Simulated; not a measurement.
Level of theory: DFT PBE, scalar-relativistic, plane waves, PAW.

Settings: cutoff 420 eV, Γ-centred mesh 9×9×4 on the computed 3-atom cell, Gaussian smearing of 0.02 eV; no spin polarisation.

Structure with the computed forces (eV/Å) in the last three columns:

```xyz
3
Lattice="3.8100 0.0000 0.0000 -1.9050 3.2996 0.0000 0.0000 0.0000 6.2600" Properties=species:S:1:pos:R:3:forces:R:3 pbc="T T T" pressure_GPa=1.25
Mg    0.0000    0.0000    0.0000   -0.0820   -0.0840   -0.1570
Br   -0.0606    2.1465    1.5251    0.1100    0.1070   -0.1250
Br    1.9050    1.0999    4.6950   -0.0280   -0.0230    0.2820
```

Stress tensor (GPa, compression positive):

```
 1.44 -0.03  0.36
-0.03  1.52  0.35
 0.36  0.35  0.78
```

 The cell holds layers, and where no dispersion correction was added their binding is poorly described.

Cost: the PBE single point behind this (3 atoms in its input) took 27 s of wall time on one thread (processor not recorded). The program was a development build.
